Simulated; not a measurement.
A run of the program is set up as follows.

File input.yaml:

```yaml
crystal:
  lattice:
    - [4.1521, 0.0, 0.0]
    - [-2.07605, 3.5958240791, 0.0]
    - [0.0, 0.0, 5.6719]
  atoms:
    - { symbol: Te, position: [0.6666666667, 0.3333333333, 0.75] }
    - { symbol: Te, position: [0.3333333333, 0.6666666667, 0.25] }
    - { symbol: Pd, position: [0.0, 0.0, 0.5] }
    - { symbol: Pd, position: [0.0, 0.0, 0.0] }
hamiltonian:
  xc: rpbe
  pseudopotentials: { kind: paw }
kpoints:
  mp_grid: { grid: [7, 7, 5] }
scf:
  occupations: { method: fermi_dirac, width: 0.05 }
output:
  forces: true
  stress: true
  write_density: true
  write_potential: true
  elf: true
  volumetric_format: npy
relax:
  f_tol: 0.01
  max_steps: 40
  cell: { stress_tol: 0.05 }
```

Potentials or basis: built-in PAW.

The run is started by

```console
$ dft run input.yaml --threads 2 --pin off --max-ram 5632MiB --backend cpu --events-out ev --progress --plain --runs-dir out
```

(1) What does it give for the relaxed cell?

(2) What does it give for the band gap on the k mesh?

(3) Predict the space group after relaxing (to 0.05 Å).

## Answers

(1) a = 4.246 Å, b = 4.246 Å, c = 5.810 Å, α = 90.00°, β = 90.00°, γ = 120.00°.

(2) none (metal or under the smearing width).

(3) P6_3/mmc (No. 194).

Timing: the RPBE cell relaxation behind this (4 atoms in its input) took 5.3 s of wall time on 2 threads of AMD EPYC 9R45 (Zen 5), with a peak memory of 0.46 GiB. The host was shared with other jobs. The program was a development build.
